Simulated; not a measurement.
A 4-atom cell of GaSe from a materials database, 4 atoms and 58 valence electrons in a cell of about 98 Å³, was run 6 times in a plane-wave code, each time on 2 threads of Intel(R) Xeon(R) Platinum 8175M CPU @ 2.50GHz (Skylake/Cascade Lake) (shared host). The times are single readings and vary with the host's load.

```
                     run  k mesh  irreducible k  cutoff (eV)  plane waves  bands  SCF iterations  wall time  peak host memory (GiB)
  relaxation, PBE-D3(BJ)   8×8×8             65          420         1929     35              58      110 s                    0.57
relaxation, r2SCAN+rVV10   8×8×8             65          500         2483     35              39    3.8 min                    0.85
              bands, PBE   8×8×8             65          420         1929     34               7       14 s                    0.49
    single point, r2SCAN   8×8×8             65          500         2483     34               7       26 s                    0.69
   single point, PBE+SOC   8×8×8             65          420         1929     68              10       72 s                     1.1
       single point, LDA   8×8×8             65          420         1929     34               7       12 s                    0.47
```

The slowest run (relaxation, r2SCAN+rVV10) took about 19 times as long as the quickest (single point, LDA).

Only the levels marked +SOC include spin-orbit coupling.
